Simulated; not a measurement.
TlSbTe$_{2}$: the relaxed cell by functional

The starting cell is an entry of the Crystallography Open Database (1961):

```
Tl Sb Te
1.0
     2.21250    1.27739    7.76767
    -2.21250    1.27739    7.76767
     0.00000   -2.55477    7.76767
Tl Sb Te
1 1 2
Direct
  0.00000 0.00000 0.00000
  0.50000 0.50000 0.50000
  0.24300 0.24300 0.24300
  0.75700 0.75700 0.75700
```

Atoms and cell were relaxed at zero pressure with plane-wave PAW DFT (one set of PAW datasets, made under PBE, for all functionals; 420 eV; 8×8×8 Γ-centred mesh, fermi-dirac occupations of width 0.100 eV; no spin polarisation, no spin-orbit coupling, no dispersion correction), keeping the symmetry (R-3m, No. 166).

Problem. What cells and energies do LDA, PBEsol, PBE give?

Solution. The relaxed conventional cells:

| functional | a (Å) | c (Å) | volume (Å³/atom) | formation energy (eV/atom) |
| --- | --- | --- | --- | --- |
| LDA | 4.384 | 22.550 | 31.28 | -0.190 |
| PBEsol | 4.417 | 22.998 | 32.38 | -0.201 |
| PBE | 4.500 | 23.830 | 34.82 | -0.231 |
| the entry | 4.425 | 23.303 | 32.93 | – |

LDA gives the smallest volume and PBE the largest, 11.3 % more, the usual order, since LDA overbinds and PBE's gradient terms loosen the lattice. Against the entry's volume: LDA -5.0 %, PBEsol -1.7 %, PBE +5.7 %. No verdict is drawn from this: the entry is old or was flagged in a check, so the entry may be off as well as the functionals. The axis c stretches most from LDA to PBE (5.7 %), so it is the softest direction. The formation energies span 0.04 eV an atom, lowest under PBE.

Caveats: each relaxation keeps the start's symmetry, so a distorted cell may lie lower; computed cells are at 0 K with fixed nuclei, while the entry holds thermal expansion, often some tenths of a per cent in volume and more in soft crystals; no spin-orbit coupling, which moves formation energies of heavy elements; formation energies are at zero smearing against the elements' usual phases under the same functional, gases as free molecules, uncorrected.

Run times: 4 timed runs behind this (inputs of 4 atoms) took 42 to 69 s of wall time each, on 2 threads of Intel Xeon Platinum 8259CL (Skylake/Cascade Lake). Launch command: `dft run input.yaml --threads 2 --pin off --max-ram 5632MiB --backend cpu --events-out ev --progress --plain --runs-dir out`. The hosts were shared with other jobs. The program was a development build.
